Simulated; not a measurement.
**Pt across functionals**

```yaml
crystal:
  lattice:
    - [0.00000, 1.95790, 1.95790]
    - [1.95790, 0.00000, 1.95790]
    - [1.95790, 1.95790, 0.00000]
  atoms:
    - { symbol: Pt, position: [0.00000, 0.00000, 0.00000] }
```

The conventional cell has a = 3.916 Å, b = 3.916 Å, c = 3.916 Å, α = 90.00°, β = 90.00°, γ = 90.00°. Pt (atom 1) has 12 Pt at 2.77 Å as nearest neighbours.

The geometry is COD entry 9012957, unchecked; take it as a test cell. It is an old determination, and later ones may differ.

Spin–orbit coupling is left out, though it moves levels of the heavy atoms by tenths of an eV or more.

One fixed cell is solved with several functionals by all-electron LAPW, scalar-relativistically. A positive pressure means that the functional wants a larger cell.

Settings: a Γ-centred 18×18×18 k mesh, Fermi–Dirac smearing of 0.03 eV, basis error target 0.25 meV/atom, no spin polarisation.

| setting | P (GPa) | lowest level at Γ above −25 eV, from the valence-band top or, without a gap, the Fermi level (eV) |
| --- | --- | --- |
| PBE | 11.38 | -10.29 |
| LDA | -5.01 | -10.36 |
| PBEsol | 0.42 | -10.36 |
| r²SCAN | 5.37 | -10.54 |

Cost: 4 timed runs behind this took 28 to 41 s of wall time each, on one thread of Arm Neoverse V1 (where recorded). Launch command: `dft run input.yaml --threads 1 --pin off --max-ram 2048MiB --backend cpu --events-out ev --progress --plain --runs-dir out`. Some hosts were shared, and the program was a development build.
